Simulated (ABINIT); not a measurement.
ZrO2 in ABINIT: the effect of potentials

Crystal: ZrO2.

```
Zr O
1.0
     0.00000    2.54507    2.54507
     2.54507    0.00000    2.54507
     2.54507    2.54507    0.00000
Zr O
1 2
Direct
  0.00000 0.00000 0.00000
  0.75000 0.75000 0.75000
  0.25000 0.25000 0.25000
```

Measurements of this composition are mostly on another form, of space group No. 14.

Alike in all runs:

* Program: ABINIT 10.8.3 (patched build)
* Task: single point
* Functional: r2SCAN
* k mesh: 9 × 9 × 9
* Occupations: fermi-dirac, width 0.05 eV
* Spin: no spin polarisation

```csv
potentials,cutoff,gap on the mesh (eV),pressure (GPa)
"unnamed-code PAW PBE default generated set, frozen core",517 eV,3.94,-0.4
JTH PAW PBE v2.0,762 eV,?,?
unnamed-code NC r2SCAN,1524 eV,3.93,-0.3
SG15 NC PBE v1.2,1361 eV,3.99,-0.6
PseudoDojo NC SR PBE v0.4.1 standard,1361 eV,3.85,-1.1
```

What does the run with potentials JTH PAW PBE v2.0 give?

gap on the mesh 3.93 eV; pressure -1.2 GPa.

Caveats: an odd mesh through Γ misses points on the zone boundary, where band edges often lie; the PAW data sets were made with another functional, which shifts forces and pressure a little (some runs); the potentials were made for another functional, which shifts forces and pressure (some runs); the atomic spheres overlap (some runs); a meta-GGA on potentials with a model core is unreliable (some runs).

Run times: 5 timed runs behind this (r2SCAN single point; inputs of 3 atoms) needed 19 s to 2.1 min of wall time each (median 35 s), on 4 MPI ranks of AMD EPYC 9R45 (Zen 5). Launch command: `mpirun --bind-to none -np 4 abinit run.abi > log 2>&1`. The hosts were shared with other jobs.
